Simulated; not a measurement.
One run on MnRh (P4/mmm): stretched by 10 % along z at fixed volume; spin–orbit coupling in one pass over the collinear state, moments along [001]

Computed with DFT, PBE, all-electron LAPW, Dirac equation with spin-orbit coupling.

Command: `dft run input.yaml --threads 3 --pin off --max-ram 6144MiB --backend cpu --events-out ev --progress --plain --runs-dir out`

The folder start holds the state saved by an earlier run of the same cell (collinear, scalar-relativistic); this run solves the spinor bands once in its potential and doesn't iterate.

```yaml
crystal:
  lattice:
    - [2.9023401215, 0.0, 0.0]
    - [0.0, 2.9023401215, 0.0]
    - [0.0, 0.0, 3.3484]
  atoms:
    - { symbol: Mn, position: [0.0, 0.0, 0.0], spin: 3.5, spin_axis: [0.0, 0.0, 1.0] }
    - { symbol: Rh, position: [0.5, 0.5, 0.5], spin: 0.3, spin_axis: [0.0, 0.0, 1.0] }
magnetization:
  noncollinear: true
  spin_orbit: true
kpoints:
  mp_grid: { grid: [10, 10, 9] }
scf:
  occupations: { method: fermi_dirac, width: 0.1 }
  lower_state_search: "off"
hamiltonian:
  xc: pbe
  pseudopotentials: { kind: all_electron, lapw: { basis_error: 2.5e-05 } }
output:
  eigenvalues: false
  hubbard: { sites: [{ species: Mn, l: d }, { species: Rh, l: d }] }
checkpoint:
  read: start
  post_process_only: true
```

Log:

```
Warning: checkpoint.read: spin treatment differs: saved collinear, current noncollinear; the saved charge density seeds this run and the saved magnetisation is carried along the axis that this deck's starting moments share; the saved density holds an absolute magnetisation of 4.0e0 μB; saved orbitals and DFT+U occupations are not carried
Warning: checkpoint.read: magnetization.spin_orbit differs: this deck has the coupling, and the saved state was converged under scalar relativity for Mn, Rh (and on the j-weighted average for any other species). The pass solves this deck's Hamiltonian once at the saved density, which is not self-consistent under the coupling. Its levels lack that density's response to the spin–orbit term and to th …
settings of this run that can trade accuracy for cost: output.eigenvalues: false. Do not mix this run's numbers with those of runs without the same settings; the input reference describes each key
Mn: projections on atomic orbitals take those of the free atom 1s2 2s2 2p6 3s2 3p6 3d5 4s2, of charge +0.00 (hamiltonian.pseudopotentials.projection_atoms)
Rh: projections on atomic orbitals take those of the free atom 1s2 2s2 2p6 3s2 3p6 3d10 4s2 4p6 4d8 5s1, of charge +0.00 (hamiltonian.pseudopotentials.projection_atoms)
LAPW: plane waves up to 10.122 Å⁻¹, error target 2.5e-5 eV per atom; Dirac's equation on spinors; Mn in spheres of 1.304 Å, 15 of its electrons in bands; Rh in spheres of 1.344 Å, 33 of its electrons in bands (how accurate: hamiltonian.pseudopotentials.lapw.basis_error, Limitations)
Engine: dft
Pseudopotentials: kind: all_electron
Pseudopotential: Mn, LAPW, valence charge 15, lapw/all_electron/dirac/gaussian/Mn, Dirac's equation, gaussian nucleus
Pseudopotential: Rh, LAPW, valence charge 33, lapw/all_electron/dirac/gaussian/Rh, Dirac's equation, gaussian nucleus
Functional definition: PBE
  parameter kappa = 0.804
  parameter beta = 0.06672455060314922
  exchange = pbe_x(kappa = kappa, mu = beta*pi^2/3)
  correlation = pbe_c(beta = beta)
Crystal: 2 atoms, lattice volume = 28.206 Å³
Basis set: ecut = 390.36734811282616 eV, 495 PW (Γ), exchange–correlation at level 2
Bands: 58, of which v1, the nominal top of the filled ones, is band 48 counted from 1 (47 counted from 0)
Symmetry: 8 space group operations + 8 with time reversal
Magnetic group: BNS 123.345 (UNI 1005), of the structure as read, at distance tolerance 3.0e-5 Å
k-points: 105 of 900 (time reversal used)
Non-local potential: Mn, projectors of the file, none
Non-local potential: Rh, projectors of the file, none
Initial density: read from a saved state, or passed on in memory by an earlier SCF of this step, an earlier step, the calling program or the single point that the run made first
Starting moments: Σ|m| = 3.8 μB on 2 of 2 sites; this step starts from the density that it was given
Initial wavefunctions: plane waves of lowest kinetic energy (no species holds an atomic orbital)
Functional: x = pbe(κ = 0.804, μ = 0.2195149727645171), c = pbe(β = 0.06672455060314922)
NSCF: frozen V_eff on 105 k-points
the basis was enlarged: its passes take 49.6 MiB over the memory plan, 3 of 3 planned eigensolver slots
SCF 1: post-processed at a frozen density that is not taken as self-consistent under this run
post-processed at a frozen density that is not taken as self-consistent under this run (a non-self-consistent diagonalisation pass)
Frozen density: not held to its close: it was read across a difference from the run that saved it, as the warnings at the start of the run say
Magnetization: |M| = 3.9049 μB,  M = (-0.0000, +0.0000, +3.9049) μB
Absolute magnetization: 3.9762 μB (∫|m|)
  site 0: m = (+0.0000, +0.0000, +3.5249) μB, |m| = 3.5249 μB  (R = 1.30 Å)
  site 1: m = (+0.0000, +0.0000, +0.3475) μB, |m| = 0.3475 μB  (R = 1.34 Å)
Free energy (F): not given: this pass's two estimates of its total disagree by 4.365e-3 eV and its dr2_mag is 2.024e-5 eV, 4.386e-3 eV together, over the energy gate of 1.000e-4 eV (scf.convergence.dr2_threshold). Run an SCF of this deck for it, without checkpoint.post_process_only or, of a chain, under workflow.steps: [scf]
Harris-Foulkes:  -161741.136794 eV
Entropy (-TS):   -0.075572 eV (-37.786 meV/atom)
Fermi energy:    19.585510 eV
--- Occupation matrices: 2 shells (Löwdin-built; ε = 2.00e-2, provisional) ---
  Mn0 d_3D: site group D4h (4/mmm)
  Mn0 d_3D spinor Tr n = 5.5857  λ = 0.114 0.135 0.222 0.246 0.260 0.872 0.872 0.911 0.970 0.984  [z2 1.00 E1/2g(1.00) | x2-y2 1.00 E3/2g(1.00) | xy 1.00 E3/2g(1.00) | 2× xz 0.50 E1/2g(0.50) | 2× xz 0.50 E1/2g(0.50) | xy 1.00 E3/2g(1.00) | 2× z2 0.50 E1/2g(0.50)]
  Rh1 d_4D: site group D4h (4/mmm)
  Rh1 d_4D spinor Tr n = 8.3844  λ = 0.718 0.726 0.833 0.840 0.853 0.854 0.860 0.876 0.889 0.936  [2× x2-y2 0.49 E1/2g(0.50) | 7× xy 0.28 E3/2g(0.71) | z2 0.98 E1/2g(1.00)]
  Tr n, λ and their labels are of the run-group-symmetrised matrices; stabiliser: 16 of 32 elements of G0×{1,Θ} (closed), max defect 3.2e-15 at τ = 4.2e-3
settings of this run that can trade accuracy for cost: output.eigenvalues: false. Do not mix this run's numbers with those of runs without the same settings; the input reference describes each key
```

occupations.tsv:

```
# site	symbol	l	channel	k	occupation	cluster	real_ylm_label	real_ylm_weight	cubic_label	cubic_weight	pseudocubic_irrep	site_irrep	w_site_irrep	cell_site_irrep	w_cell_site_irrep
# projection_atom_Mn: 1s2 2s2 2p6 3s2 3p6 3d5 4s2
# projection_atom_Rh: 1s2 2s2 2p6 3s2 3p6 3d10 4s2 4p6 4d8 5s1
# site_irrep/w_site_irrep = the cluster's dominant irrep under the shell's site group (Mulliken, in the setting of the per-shell frame z, x; double-valued rows on a spinor block under rep=spin_orbital) and its weight, the cluster's purity; - without a site group
# cell_site_irrep/w_cell_site_irrep = the same under the site's group on the run's cell, the crystal's operations that keep its lattice, with its own per-shell comment where it differs; - as there, and where that group is no smaller or either group is refused
# basis = Löwdin-built
# labels = run-group-symmetrised matrices
# epsilon = 0.02 provisional = true under_converged = false
# stabiliser = 16/32 closed max_defect = 3.1543e-15 tolerance = 0.0042426
# site 0 Mn l=2_3D: orbit=0, site group D4h (4/mmm), |G|=16, z=[0.000000, 0.000000, 1.000000], x=[1.000000, 0.000000, 0.000000], rep=spin_orbital
0	Mn	2_3D	spinor	0	0.114091	0	z2	0.9998	z2	0.9998	-	E1/2g	1.0000	-	-
0	Mn	2_3D	spinor	1	0.134855	1	x2-y2	0.9952	x2-y2	0.9952	-	E3/2g	1.0000	-	-
0	Mn	2_3D	spinor	2	0.221587	2	xy	0.9952	xy	0.9952	-	E3/2g	1.0000	-	-
0	Mn	2_3D	spinor	3	0.246183	3	xz	0.4999	xz	0.4999	-	E1/2g	0.5000	-	-
0	Mn	2_3D	spinor	4	0.259633	3	xz	0.4999	xz	0.4999	-	E1/2g	0.5000	-	-
0	Mn	2_3D	spinor	5	0.871538	4	xz	0.4999	xz	0.4999	-	E1/2g	0.5000	-	-
0	Mn	2_3D	spinor	6	0.872326	4	xz	0.4999	xz	0.4999	-	E1/2g	0.5000	-	-
0	Mn	2_3D	spinor	7	0.910935	5	xy	0.9996	xy	0.9996	-	E3/2g	1.0000	-	-
0	Mn	2_3D	spinor	8	0.970101	6	z2	0.4999	z2	0.4999	-	E1/2g	0.5000	-	-
0	Mn	2_3D	spinor	9	0.984460	6	z2	0.4999	z2	0.4999	-	E1/2g	0.5000	-	-
# Tr n = 5.585710
# site 1 Rh l=2_4D: orbit=1, site group D4h (4/mmm), |G|=16, z=[0.000000, 0.000000, 1.000000], x=[1.000000, 0.000000, 0.000000], rep=spin_orbital
1	Rh	2_4D	spinor	0	0.718033	0	x2-y2	0.4882	x2-y2	0.4882	-	E1/2g	0.5000	-	-
1	Rh	2_4D	spinor	1	0.725956	0	x2-y2	0.4882	x2-y2	0.4882	-	E1/2g	0.5000	-	-
1	Rh	2_4D	spinor	2	0.833154	1	xy	0.2842	xy	0.2842	-	E3/2g	0.7143	-	-
1	Rh	2_4D	spinor	3	0.840113	1	xy	0.2842	xy	0.2842	-	E3/2g	0.7143	-	-
1	Rh	2_4D	spinor	4	0.852537	1	xy	0.2842	xy	0.2842	-	E3/2g	0.7143	-	-
1	Rh	2_4D	spinor	5	0.853687	1	xy	0.2842	xy	0.2842	-	E3/2g	0.7143	-	-
1	Rh	2_4D	spinor	6	0.860123	1	xy	0.2842	xy	0.2842	-	E3/2g	0.7143	-	-
1	Rh	2_4D	spinor	7	0.875944	1	xy	0.2842	xy	0.2842	-	E3/2g	0.7143	-	-
1	Rh	2_4D	spinor	8	0.888982	1	xy	0.2842	xy	0.2842	-	E3/2g	0.7143	-	-
1	Rh	2_4D	spinor	9	0.935872	2	z2	0.9778	z2	0.9778	-	E1/2g	1.0000	-	-
# Tr n = 8.384401
```

Site moments (μB): Mn1 (0.00, 0.00, 3.52); Rh2 (0.00, 0.00, 0.35). Cell moment 3.90 μB.

The runs typed with the search for lower states off end where their start leads. None of this fixes the real material's magnetic order: only patterns that fit the cell were computed, at zero temperature, with a functional that can overstate moments.

It took 35 s on 3 threads of Intel(R) Xeon(R) Platinum 8488C (Sapphire Rapids), with other jobs on the host, peak memory 1.6 GiB.
